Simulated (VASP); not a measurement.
# TaSe2 (P-3m1) in VASP: a series of runs, part 2 of 2

VASP 6.6.1. Earlier steps stand in the parts before.

### 3 Single point, PBE

Input file INCAR:

```
SYSTEM = TaSe2
PREC = Accurate
ENCUT = 520
EDIFF = 1E-6
ISMEAR = 0
SIGMA = 0.025
LREAL = .FALSE.
LASPH = .TRUE.
NELM = 60
ALGO = Normal
ISIF = 2
LWAVE = .FALSE.
LCHARG = .FALSE.
GGA = PE
NBANDS = 18
```

Input file KPOINTS:

```
Automatic mesh
0
G
  9 9 4
  0 0 0
```

Input file POSCAR:

```
TaSe2
1.0
    3.5098476785      0.0000000000      0.0000000000
   -1.7549238393      3.0396172530      0.0000000000
    0.0000000000      0.0000000000      6.5995988500
Ta Se
1 2
Direct
    0.0000000000      0.0000000000      0.0000000000
    0.3333333333      0.6666666667      0.2466072700
    0.6666666667      0.3333333333      0.7533927300
```

Potentials or basis: VASP PAW PBE potentials, release 64 (Ta_pv, Se).

On the command line:

```
cat potpaw_PBE.64/Ta_pv/POTCAR potpaw_PBE.64/Se/POTCAR > POTCAR
mpirun -np 1 vasp_std > vasp.out
```

Hardware: 1 thread of Intel Xeon 6975P-C (Granite Rapids), shared host.

The run converged. Its results:

* Free energy: -21.1744 eV
* Pressure: 1.4 GPa
* Largest force: 0.341 eV/Å
* Band gap on the k mesh: none (metal or under the smearing width)

Forces on the atoms (eV/Å):
```
Ta   0.000  0.000  0.000
Se   0.000  0.000  0.341
Se   0.000  0.000 -0.341
```

Stress tensor (GPa, compression positive):
```
0.69 0.00 0.00
0.00 0.69 0.00
0.00 0.00 2.90
```

Levels at points of the mesh, in eV from the Fermi level:
| k point | band 8 | band 9 | band 10 | band 11 | band 12 | band 13 | band 14 | band 15 | band 16 | band 17 |
| --- | --- | --- | --- | --- | --- | --- | --- | --- | --- | --- |
| (0.00, 0.00, 0.00) | -3.22 | -1.30 | -0.12 | -0.12 | -0.03 | 0.16 | 0.16 | 3.89 | 3.89 | 4.25 |
| (0.00, 0.00, 0.50) | -3.21 | -3.16 | -0.21 | -0.21 | 0.15 | 0.15 | 0.71 | 4.11 | 4.11 | 5.36 |

Caveat: this functional lacks dispersion, which binds the layers, so the pressure and a relaxed spacing across them are unreliable.

### 4 Single point, PBE

Input file INCAR:

```
PREC     = Accurate       # precision mode
ENCUT    = 520            # plane-wave cutoff, eV
EDIFF    = 1E-6           # SCF threshold, eV
ISMEAR   = 0              # smearing method
SIGMA    = 0.026000000000000002 # smearing width, eV
LREAL    = F              # projectors in reciprocal space
LASPH    = T              # aspherical terms in the spheres
NELM     = 80             # most SCF steps
ALGO     = Fast           # electronic algorithm
ISIF     = 2              # what is computed and relaxed
LWAVE    = F              # write WAVECAR
LCHARG   = T              # write CHGCAR
GGA      = PE             # functional
LELF     = T              # ELF
LVHAR    = T            
NBANDS   = 18             # bands
```

Input file KPOINTS:

```
Automatic mesh
0
Gamma
  9 9 4
```

POSCAR is that of step 3.

Potentials or basis: VASP PAW PBE potentials, release 64 (Ta_pv, Se).

On the command line:

```
cat potpaw_PBE.64/Ta_pv/POTCAR potpaw_PBE.64/Se/POTCAR > POTCAR
mpirun -np 1 vasp_std > vasp.out
```

OUTCAR:

```text
PREC = Accurate
   ENCUT = 520
   EDIFF = 1E-6
   ISMEAR = 0
   LREAL = F
   LASPH = T
   NELM = 80
   ISIF = 2
   GGA = PE

 ion  position               nearest neighbor table
   1  0.000  0.000  0.000-   2 2.60   3 2.60   3 2.60   2 2.60   3 2.60   2 2.60
   2  0.333  0.667  0.247-   1 2.60   1 2.60   1 2.60
   3  0.667  0.333  0.753-   1 2.60   1 2.60   1 2.60

  LATTYP: Found a hexagonal cell.
 ALAT       =     3.5098476785
 C/A-ratio  =     1.8803091913

  Lattice vectors:

 A1 = (   3.5098476785,   0.0000000000,   0.0000000000)
 A2 = (  -1.7549238393,   3.0396172530,   0.0000000000)
 A3 = (   0.0000000000,   0.0000000000,   6.5995988500)

Analysis of symmetry for initial positions (statically):
=====================================================================
 Subroutine PRICEL returns:
 Original cell was already a primitive cell.

 Routine SETGRP: Setting up the symmetry group for a
 hexagonal supercell.

 Subroutine GETGRP returns: Found 12 space group operations
 (whereof 12 operations were pure point group operations)
 out of a pool of 24 trial point group operations.
[... 166 lines left out ...]
  energy without entropy =      -21.17304511  energy(sigma->0) =      -21.17374336

 E-fermi :   4.0852     XC(G=0):  -9.9013

 val. band max:        4.0727263216   @ k =   0.2222   0.1111   0.0000
 cond. band min:       4.0988818036   @ k =   0.3333   0.1111   0.2500
 fundamental gap:      0.0261554821
 Fermi energy:         4.0851875100

 k-point     1 :       0.0000    0.0000    0.0000
  band No.  band energies     occupation
      1     -31.2459      2.00000
      2     -31.2459      2.00000
      3     -31.1950      2.00000
      4     -10.5628      2.00000
      5      -9.1969      2.00000
      6      -2.2476      2.00000
[... 481 lines left out ...]
      5      -9.0496      2.00000
      6      -1.1039      2.00000
[... 10 lines left out ...]
     17       9.9824      0.00000
     18      11.3219      0.00000

 [... further k-points ...]

------------------------ aborting loop because EDIFF is reached ----------------------------------------

  FORCE on cell =-STRESS in cart. coord.  units (eV):
  Direction    XX          YY          ZZ          XY          YZ          ZX
  --------------------------------------------------------------------------------------
  -------------------------------------------------------------------------------------
  Total        0.2947380      0.2947380      1.2816112     -0.0000000      0.0000000     -0.0000000
  in kB        6.7069037      6.7069037     29.1636689     -0.0000000      0.0000000     -0.0000000
  external PRESSURE =      14.1924921 kB  Pullay stress =       0.0000000 kB

 VOLUME and BASIS-vectors are now :
 -----------------------------------------------------------------------------
  energy-cutoff  :      520.00
  volume of cell :       70.41
      direct lattice vectors                 reciprocal lattice vectors
     3.509847678  0.000000000  0.000000000     0.284912649  0.164494395  0.000000000
    -1.754923839  3.039617253  0.000000000     0.000000000  0.328988789  0.000000000
     0.000000000  0.000000000  6.599598850     0.000000000  0.000000000  0.151524361

 POSITION                                       TOTAL-FORCE (eV/Angst)
 -----------------------------------------------------------------------------------
      0.00000      0.00000      0.00000        -0.000000      0.000000      0.000000
     -0.00000      2.02641      1.62751        -0.000000      0.000000      0.341482
      1.75492      1.01321      4.97209         0.000000      0.000000     -0.341482
 -----------------------------------------------------------------------------------
    total drift:                               -0.000000      0.000000      0.000000

  FREE ENERGIE OF THE ION-ELECTRON SYSTEM (eV)
  ---------------------------------------------------
  free  energy   TOTEN  =       -21.1744416067 eV

  energy  without entropy=      -21.1730451066  energy(sigma->0) =      -21.17374336
```

stdout:

```text
POSCAR found type information on POSCAR TaSe
 POSCAR found :  2 types and       3 ions
 scaLAPACK will be used
 LDA part: xc-table for (Slater+PW92), standard interpolation
 POSCAR, INCAR and KPOINTS ok, starting setup
 FFT: planning ... GRIDC
 FFT: planning ... GRID_SOFT
 FFT: planning ... GRID
 WAVECAR not read
 entering main loop
```

What came out:

| Property | Result |
| --- | --- |
| Free energy | -21.1744 eV |
| Pressure | 1.4 GPa |
| Largest force | 0.341 eV/Å |
| Band gap on the k mesh | none (metal or under the smearing width) |

Forces in eV/Å, atoms in the order of the input:
```
Ta   0.000  0.000  0.000
Se   0.000  0.000  0.341
Se   0.000  0.000 -0.341
```

Caveat: this functional lacks dispersion, which binds the layers, so the pressure and a relaxed spacing across them are unreliable. Spin-orbit coupling is left out, which matters for the levels of Ta.

### 5 The runs side by side

| smearing | gap on the mesh (eV) | pressure (GPa) | largest force (eV/Å) |
| --- | --- | --- | --- |
| gaussian 0.021 eV | none | 1.4 | 0.34 |
| gaussian 0.025 eV | none | 1.4 | 0.34 |
| gaussian 0.026 eV | none | 1.4 | 0.34 |

Alike in all rows: task single point; level PBE; potentials or basis VASP PAW PBE potentials, release 64 (Ta_pv, Se); no spin polarisation; cell as given; k mesh 9 × 9 × 4; cutoff (eV) 520.

Every run on the cell as given and a fine mesh finds a metal.

Caveats: this functional lacks dispersion, which binds the layers, so the pressure and a relaxed spacing across them are unreliable.

Total energies depend on the potentials used, so only differences within one code and one set of settings carry meaning.
